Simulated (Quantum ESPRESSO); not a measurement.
# AlIr (P-1) in Quantum ESPRESSO: reference runs

How does AlIr come out in PBE? The cell is run as given.

Program: Quantum ESPRESSO 7.5. These are calculated values, not measurements. Logs are shortened: lines on timing, memory, paths and dates and some standing lists are left out, and cuts for length are marked.

## (1) The crystal as given

The typed cell holds 4 atoms: a = 2.995 Å, b = 4.235 Å, c = 4.235 Å, α = 90.00°, β = 90.00°, γ = 90.00°.

The cell comes from a database or a generator and needn't be the stable form of this composition.

## (2) Single point, PBE

File pw.in:

```
&CONTROL
  calculation = 'scf'
  prefix = 'pwscf'
  outdir = './tmp'
  pseudo_dir = './pseudo'
  tprnfor = .true.
  tstress = .true.
  disk_io = 'nowf'
/
&SYSTEM
  ibrav = 0
  nat = 4
  ntyp = 2
  ecutwfc = 55
  ecutrho = 440
  nbnd = 26
  occupations = 'smearing'
  smearing = 'fd'
  degauss = 0.00367493
/
&ELECTRONS
  conv_thr = 8d-10
  electron_maxstep = 120
  mixing_beta = 0.5
/
ATOMIC_SPECIES
Al    26.9815 Al.pbe-n-kjpaw_psl.1.0.0.UPF
Ir   192.2170 Ir_pbe_v1.2.uspp.F.UPF
CELL_PARAMETERS angstrom
  -2.9945548500    0.0000000000    0.0000000000
   0.0000000000    2.9945548500    2.9945548500
   0.0000000000    2.9945548500   -2.9945548500
ATOMIC_POSITIONS crystal
Al     0.9626550500    0.7848751800    0.0547333400
Al     0.0373449500    0.7151248200    0.4452666600
Ir     0.3150425200    0.5249218000    0.9270066700
Ir     0.6849574800    0.9750782000    0.5729933300
K_POINTS automatic
9 6 6 0 0 0
```

Potentials or basis: SSSP 1.3 efficiency PBE.

On the command line:

```sh
$ OMP_NUM_THREADS=1 pw.x -in pw.in > pw.out
```

pw.out:

```text
This program is part of the open-source Quantum ESPRESSO suite
     for quantum simulation of materials; please cite
         "P. Giannozzi et al., J. Phys.:Condens. Matter 21 395502 (2009);
         "P. Giannozzi et al., J. Phys.:Condens. Matter 29 465901 (2017);
         "P. Giannozzi et al., J. Chem. Phys. 152 154105 (2020);
     in publications or presentations arising from this work. More details at

     file Al.pbe-n-kjpaw_psl.1.0.0.UPF: wavefunction(s)  3S 3P renormalized
     Message from routine setup:
     using ibrav=0 with symmetry is DISCOURAGED, use correct ibrav instead

     G-vector sticks info
     --------------------
     sticks:   dense  smooth     PW     G-vecs:    dense   smooth      PW
     Sum        1581     795    239                56533    19911    3299

     Using Slab Decomposition

     bravais-lattice index     =            0
     lattice parameter (alat)  =       5.6589  a.u.
     unit-cell volume          =     362.4294 (a.u.)^3
     number of atoms/cell      =            4
     number of atomic types    =            2
     number of electrons       =        36.00
     number of Kohn-Sham states=           26
     kinetic-energy cutoff     =      55.0000  Ry
     charge density cutoff     =     440.0000  Ry
     scf convergence threshold =      8.0E-10
     mixing beta               =       0.5000
     number of iterations used =            8  plain     mixing
     Exchange-correlation= SLA  PW   PBE  PBE
                           (   1   4   3   4   0   0   0)

     celldm(1)=   5.658889  celldm(2)=   0.000000  celldm(3)=   0.000000
     celldm(4)=   0.000000  celldm(5)=   0.000000  celldm(6)=   0.000000

     crystal axes: (cart. coord. in units of alat)
               a(1) = (  -1.000000   0.000000   0.000000 )
               a(2) = (   0.000000   1.000000   1.000000 )
               a(3) = (   0.000000   1.000000  -1.000000 )

     reciprocal axes: (cart. coord. in units 2 pi/alat)
               b(1) = ( -1.000000  0.000000  0.000000 )
               b(2) = (  0.000000  0.500000  0.500000 )
               b(3) = (  0.000000  0.500000 -0.500000 )

     PseudoPot. # 1 for Al read from file:
     Al.pbe-n-kjpaw_psl.1.0.0.UPF
     Pseudo is Projector augmented-wave + core cor, Zval =  3.0
     Generated using "atomic" code by A. Dal Corso  v.5.1
     Shape of augmentation charge: PSQ
     Using radial grid of 1135 points,  6 beta functions with:
                l(1) =   0
                l(2) =   0
                l(3) =   1
                l(4) =   1
                l(5) =   2
                l(6) =   2
     Q(r) pseudized with 0 coefficients

     PseudoPot. # 2 for Ir read from file:
     Ir_pbe_v1.2.uspp.F.UPF
     Pseudo is Ultrasoft + core correction, Zval = 15.0
     Generated by new atomic code, or converted to UPF format
     Using radial grid of  983 points,  7 beta functions with:
                l(1) =   0
                l(2) =   0
                l(3) =   1
                l(4) =   1
                l(5) =   1
                l(6) =   2
                l(7) =   2
     Q(r) pseudized with  8 coefficients,  rinner =    1.400   1.400   1.400
                                                       1.400   1.400

     atomic species   valence    mass     pseudopotential
     Al                3.00    26.98150     Al( 1.00)
     Ir               15.00   192.21700     Ir( 1.00)

      2 Sym. Ops., with inversion, found ( 1 have fractional translation)

   Cartesian axes

     site n.     atom                  positions (alat units)
         1        Al     tau(   1) = (  -0.9626550   0.8396085   0.7301418  )
         2        Al     tau(   2) = (  -0.0373450   1.1603915   0.2698582  )
         3        Ir     tau(   3) = (  -0.3150425   1.4519285  -0.4020849  )
         4        Ir     tau(   4) = (  -0.6849575   1.5480715   0.4020849  )

     number of k points=   164  Fermi-Dirac smearing, width (Ry)=  0.0037

     Number of k-points >= 100: set verbosity='high' to print them.

     Dense  grid:    56533 G-vectors     FFT dimensions: (  40,  54,  54)

     Smooth grid:    19911 G-vectors     FFT dimensions: (  27,  40,  40)

     Initial potential from superposition of free atoms

     starting charge      34.9954, renormalised to      36.0000

     negative rho (up, down):  7.380E-01 0.000E+00
     Starting wfcs are   32 randomized atomic wfcs

     Self-consistent Calculation

     iteration #  1     ecut=    55.00 Ry     beta= 0.50
     Davidson diagonalization with overlap
     ethr =  1.00E-02,  avg # of iterations =  5.2

     negative rho (up, down):  6.586E-01 0.000E+00

     total energy              =    -439.76781771 Ry
     estimated scf accuracy    <       2.31690873 Ry

     iteration #  2     ecut=    55.00 Ry     beta= 0.50
     Davidson diagonalization with overlap
     ethr =  6.44E-03,  avg # of iterations =  2.0

     negative rho (up, down):  6.802E-01 0.000E+00

     total energy              =    -440.47466729 Ry
     estimated scf accuracy    <       1.15901816 Ry

     iteration #  3     ecut=    55.00 Ry     beta= 0.50
     Davidson diagonalization with overlap
     ethr =  3.22E-03,  avg # of iterations =  1.8

     negative rho (up, down):  6.770E-01 0.000E+00

     total energy              =    -440.66930407 Ry
     estimated scf accuracy    <       0.01392072 Ry

     iteration #  4     ecut=    55.00 Ry     beta= 0.50
     Davidson diagonalization with overlap
     ethr =  3.87E-05,  avg # of iterations =  6.1

     negative rho (up, down):  6.747E-01 0.000E+00

     total energy              =    -440.67376206 Ry
     estimated scf accuracy    <       0.00294105 Ry

     iteration #  5     ecut=    55.00 Ry     beta= 0.50
     Davidson diagonalization with overlap
     c_bands:  1 eigenvalues not converged
     ethr =  8.17E-06,  avg # of iterations =  3.6

     negative rho (up, down):  6.745E-01 0.000E+00

     total energy              =    -440.67407515 Ry
     estimated scf accuracy    <       0.00024034 Ry

     iteration #  6     ecut=    55.00 Ry     beta= 0.50
     Davidson diagonalization with overlap
     c_bands:  1 eigenvalues not converged
     ethr =  6.68E-07,  avg # of iterations =  5.5

     negative rho (up, down):  6.751E-01 0.000E+00

     total energy              =    -440.67413275 Ry
     estimated scf accuracy    <       0.00001460 Ry

     iteration #  7     ecut=    55.00 Ry     beta= 0.50
     Davidson diagonalization with overlap
     ethr =  4.06E-08,  avg # of iterations =  3.8

     negative rho (up, down):  6.753E-01 0.000E+00

     total energy              =    -440.67413762 Ry
     estimated scf accuracy    <       0.00000195 Ry

     iteration #  8     ecut=    55.00 Ry     beta= 0.50
     Davidson diagonalization with overlap
     ethr =  5.41E-09,  avg # of iterations =  2.2

     negative rho (up, down):  6.754E-01 0.000E+00

     total energy              =    -440.67413793 Ry
     estimated scf accuracy    <       0.00000007 Ry

     iteration #  9     ecut=    55.00 Ry     beta= 0.50
     Davidson diagonalization with overlap
     ethr =  2.02E-10,  avg # of iterations =  3.3

     negative rho (up, down):  6.754E-01 0.000E+00

     total energy              =    -440.67413795 Ry
     estimated scf accuracy    <          9.2E-09 Ry

     iteration # 10     ecut=    55.00 Ry     beta= 0.50
     Davidson diagonalization with overlap
     ethr =  2.54E-11,  avg # of iterations =  3.0

     negative rho (up, down):  6.754E-01 0.000E+00

     End of self-consistent calculation

     Number of k-points >= 100: set verbosity='high' to print the bands.

     the Fermi energy is    17.4273 ev

!    total energy              =    -440.67413795 Ry
     estimated scf accuracy    <          2.6E-10 Ry
     smearing contrib. (-TS)   =      -0.00095528 Ry
     internal energy E=F+TS    =    -440.67318267 Ry

     The total energy is F=E-TS. E is the sum of the following terms:
     one-electron contribution =     -89.27974542 Ry
     hartree contribution      =      71.33944914 Ry
     xc contribution           =    -107.77359639 Ry
     ewald contribution        =    -245.18856274 Ry
     one-center paw contrib.   =     -69.77072726 Ry

     convergence has been achieved in  10 iterations

     negative rho (up, down):  6.754E-01 0.000E+00

     Forces acting on atoms (cartesian axes, Ry/au):

     atom    1 type  1   force =     1.04780225    0.79743384    1.00858890
     atom    2 type  1   force =    -1.04780225   -0.79743384   -1.00858890
     atom    3 type  2   force =    -0.97183172   -1.16878630   -0.55108387
     atom    4 type  2   force =     0.97183172    1.16878630    0.55108387

     Total force =     3.275745     Total SCF correction =     0.000057

     Computing stress (Cartesian axis) and pressure

     negative rho (up, down):  6.754E-01 0.000E+00
          total   stress  (Ry/bohr**3)                   (kbar)     P=     1870.00
   0.01333545   0.01084963   0.00531862         1961.71     1596.04      782.40
   0.01084963   0.01662807   0.00113581         1596.04     2446.07      167.08
   0.00531862   0.00113581   0.00817245          782.40      167.08     1202.21

=------------------------------------------------------------------------------=
   JOB DONE.
=------------------------------------------------------------------------------=
```

Run time: 3.1 min. Hardware: 1 thread of AMD EPYC 7R13 (Zen 3), shared host; peak memory 0.45 GiB.

Results:

```yaml
Free_energy: -5995.6771 eV
Pressure: 187.0 GPa
Largest_force: 42.645 eV/Å
Band_gap_on_the_k_mesh: none (metal or under the smearing width)
```

Forces on the atoms (eV/Å):
```
Al   26.940  20.503  25.932
Al  -26.940 -20.503 -25.932
Ir  -24.987 -30.051 -14.169
Ir   24.987  30.051  14.169
```

Stress tensor (GPa, compression positive):
```
196.17 159.60  78.24
159.60 244.61  16.71
 78.24  16.71 120.22
```

Levels at points of the mesh, in eV from the Fermi level:
```csv
k point,band 16,band 17,band 18,band 19,band 20,band 21
"(0.00, 0.00, 0.00)",-2.47,-1.02,-0.20,0.49,0.63,4.44
"(0.00, 0.00, -0.50)",-2.80,-2.35,-1.47,1.96,3.51,4.79
"(0.00, -0.50, -0.50)",-2.80,-2.48,-1.65,-0.90,0.25,6.46
"(0.00, -0.50, 0.00)",-2.52,-2.39,-1.22,0.97,1.62,5.71
```

Caveat: the pressure on the cell as given is tens of GPa; forces of over 1 eV/Å show positions far from the minimum, so gaps and moduli don't describe the material at rest.
